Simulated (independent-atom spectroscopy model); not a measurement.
**Ion backscattering of CoSiCu₂S₄**

Material: CoSiCu₂S₄, density 3.977 g/cm³ (from a cell in the Crystallography Open Database). Simulated ion backscattering from a thin film (Rutherford cross sections with L'Ecuyer screening, mean atomic weights, no energy loss or resonances); ideal resolution, and atoms about as light as the ion give no peak.

Input settings:

```yaml
task: "rbs"
elements: ["Co", "Si", "Cu", "S"]
counts: [1, 1, 2, 4]
density: 3.977   # g/cm^3
ion: "He"
ion_energy: 1.5   # MeV
scattering_angle: 160   # deg
```

Conditions: 1.5 MeV ⁴He ions, scattering angle 160°.

| energy (keV) | assignment | relative intensity | kinematic factor | cross section (b/sr) |
| --- | --- | --- | --- | --- |
| 860 | Si | 11.3 | 0.5731 | 0.461 |
| 922 | S | 59.7 | 0.6145 | 0.607 |
| 1152 | Co | 43.3 | 0.7681 | 1.76 |
| 1174 | Cu | 100.0 | 0.7830 | 2.03 |

Question: How do the shares of the listed intensity compare with the atomic fractions?

Answer: Cu: 46.6 % of the intensity, 25.0 % of the atoms; S: 27.9 % of the intensity, 50.0 % of the atoms; Co: 20.2 % of the intensity, 12.5 % of the atoms; Si: 5.3 % of the intensity, 12.5 % of the atoms. The Rutherford cross section grows roughly as Z².
